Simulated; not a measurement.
Single points with PBE, PAW, spin-restricted, at the geometries given.

Problem. Rank them by band gap on the k mesh, smallest first (a metal counts as zero).
A.
ThIr5 (420 eV, 7×7×8 mesh on the cell that ran, as a rule the primitive one, fermi-dirac 0.1 eV)
```
Ir Th
1.0
     5.31041    0.00000    0.00000
    -2.65521    4.59896    0.00000
     0.00000    0.00000    4.25072
Ir Th
5 1
Direct
  0.50000 0.00000 0.50000
  0.50000 0.50000 0.50000
  0.00000 0.50000 0.50000
  0.33330 0.66670 0.00000
  0.66660 0.33330 0.00000
  0.00000 0.00000 0.00000
```
B.
TlCl (420 eV, 7×7×7 mesh on the cell that ran, as a rule the primitive one, cold 0.087 eV)
```
Tl Cl
1.0
     0.00000    3.25103    3.25103
     3.25103    0.00000    3.25103
     3.25103    3.25103    0.00000
Tl Cl
1 1
Cartesian
  0.0000 0.0000 0.0000
  3.2510 3.2510 3.2510
```
C.
K2TiF6 (420 eV, 5×5×6 mesh on the cell that ran, as a rule the primitive one, fermi-dirac 0.1 eV)
Space group P-3m1 (No. 164). a = 5.813 Å, b = 5.813 Å, c = 4.727 Å, α = 90.00°, β = 90.00°, γ = 120.00°
| atom | site | symmetry | x | y | z |
| --- | --- | --- | --- | --- | --- |
| K | 2d | 3m. | 0.6667 | 0.3333 | 0.6925 |
| Ti | 1a | -3m. | 0.0000 | 0.0000 | 0.0000 |
| F | 6i | .m. | 0.3110 | 0.1555 | 0.2224 |

Solution. A (metal), B (2.79 eV), C (4.91 eV).

Origins: K2TiF6, a database entry at a rescaled volume; TlCl, a known structure type with other elements, at an estimated volume; ThIr5, a database entry at a rescaled volume. Caveats for one or more cells: no spin-orbit coupling, which can shift this gap by tenths of an eV; the mesh misses a band edge that the path finds; many states at the Fermi level without spin polarisation, so a magnetic state may lie lower.

Run times: 3 timed runs behind this (inputs of 2 to 9 atoms) needed 7.2 to 56 s of wall time each, on one thread (processor not recorded). The program was a development build.
